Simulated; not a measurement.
Crystal: ZrSnTe.

```
Te Sn Zr
1.0
     4.09708    0.00000    0.00000
     0.00000    4.09708    0.00000
     0.00000    0.00000    8.78584
Te Sn Zr
2 2 2
Direct
  0.00000 0.50000 0.38059
  0.50000 0.00000 0.61941
  0.50000 0.50000 0.00000
  0.00000 0.00000 0.00000
  0.00000 0.50000 0.73643
  0.50000 0.00000 0.26357
```

The cell comes from a database or a generator and needn't be the stable form of this composition.

```yaml
Program: an electronic-structure code
Task: relaxation of cell and atoms
Functional: LDA
Potentials_or_basis: built-in PAW
Cutoff: "420 eV (not typed: the program's choice for these potentials)"
k_mesh: 5 × 5 × 3
Occupations: fermi-dirac, width 0.05 eV
Spin: no spin polarisation
Hubbard_terms: Zr d U = 5 eV
```

At the start: volume 24.58 Å³/atom.

**Question.** Where does the relaxation end?

**Answer.** It ends after 5 steps and the volume is 24.17 Å³/atom (-1.7 %); space group P4/nmm (No. 129, to 0.05 Å).

The path:
```csv
step,energy change (eV),largest force (eV/Å),volume (Å³)
1,0.0000,0.1844,147.48
2,-0.0148,0.0777,144.77
3,-0.0153,0.0225,145.09
4,-0.0154,0.0056,145.03
5,-0.0148,0.0056,145.03
```

Final structure:
```yaml
crystal:
  lattice:
    - [4.08173, 0.00000, 0.00000]
    - [0.00000, 4.08173, 0.00000]
    - [0.00000, 0.00000, 8.70494]
  atoms:
    - { symbol: Te, position: [0.00000, 0.50000, 0.38125] }
    - { symbol: Te, position: [0.50000, 0.00000, 0.61875] }
    - { symbol: Sn, position: [0.50000, 0.50000, 0.00000] }
    - { symbol: Sn, position: [0.00000, 0.00000, 0.00000] }
    - { symbol: Zr, position: [0.00000, 0.50000, 0.73755] }
    - { symbol: Zr, position: [0.50000, 0.00000, 0.26245] }
```

Caveat: the plane-wave basis is chosen anew once the cell has moved, so the energies of steps on either side of that aren't comparable; the PAW data sets come from PBE, with cores solved anew for the run's functional, which leaves a small shift of forces and pressure; the U is typed as a test and isn't derived for this compound.

Cost: the LDA+U cell relaxation behind this (6 atoms in its input) took 23 s on 2 threads of Arm Neoverse V2, with a peak memory of 0.54 GiB. Command: `dft run input.yaml --threads 2 --pin off --max-ram 5632MiB --backend cpu --events-out ev --progress --plain --runs-dir out`. The host was shared, and the program was a development build.
